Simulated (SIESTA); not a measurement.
# NbRu in SIESTA: convergence with k mesh

Crystal: NbRu.

```xyz
2
Lattice="3.0000 0.0000 0.0000 0.0000 3.0000 0.0000 0.0000 0.0000 3.3800" Properties=species:S:1:pos:R:3 pbc="T T T"
Ru    1.4928    1.5349    1.7247
Nb   -0.0354   -0.0095   -0.0319
```

The cell isn't the ideal one: atoms moved at random, drawn with an rms of 0.05 Å.

```yaml
Program: SIESTA 5.4.2
Task: single point
Functional: PBE
Potentials_or_basis: PseudoDojo 0.4 standard (PBE files)
Basis: DZP (energy shift 0.002 Ry; radii capped at 9.5 bohr)
Grid_cutoff: 800 Ry
Energy_shift: 0.002 Ry
k_mesh: 2 × 2 × 2
Occupations: fermi-dirac, width 0.05 eV
Spin: no spin polarisation
```

These are the settings of the first run; the series varies k mesh, with any setting tied to it.

Hardware: 1 thread of Arm Neoverse V1, on a shared host.

Task: The values tried are 2 × 2 × 2, 4 × 4 × 3, 5 × 5 × 4, 6 × 6 × 6, 8 × 8 × 7, 9 × 9 × 8, 11 × 11 × 10, loosest first. From which on does the pressure stay within 0.1 GPa of the tightest run that finished?

Result: From 9 × 9 × 8 on.

| k mesh | energy less the tightest run, at zero smearing (meV/atom) | pressure (GPa) | largest force (eV/Å) | SCF cycles | CPU time (s) | peak memory (GiB) |
| --- | --- | --- | --- | --- | --- | --- |
| 2 × 2 × 2 | 429.60 | 10.69 | 0.901 | 15 | 150 | 0.41 |
| 4 × 4 × 3 | -30.24 | 14.06 | 0.420 | 10 | 120 | 0.41 |
| 5 × 5 × 4 | -28.26 | 15.07 | 0.780 | 10 | 120 | 0.4 |
| 6 × 6 × 6 | 2.39 | 15.19 | 0.579 | 11 | 130 | 0.4 |
| 8 × 8 × 7 | -9.79 | 14.78 | 0.628 | 10 | 130 | 0.41 |
| 9 × 9 × 8 | 1.77 | 15.15 | 0.539 | 11 | 140 | 0.41 |
| 11 × 11 × 10 | 0.00 | 15.12 | 0.572 | 10 | 150 | 0.41 |

Not settled before the last step: the energy (to 1 meV/atom), the largest force (to 0.005 eV/Å). Meshes of other sizes hit other points, so gaps and Fermi surfaces needn't settle smoothly. The tightest run that finished is the yardstick and may itself not be fully converged.

Caveat, for the tightest run too: semicore shells carry a single zeta, which can move pressures by several GPa and volumes by a few percent; the basis of atomic orbitals isn't converged, which shifts pressures, moduli and gaps.
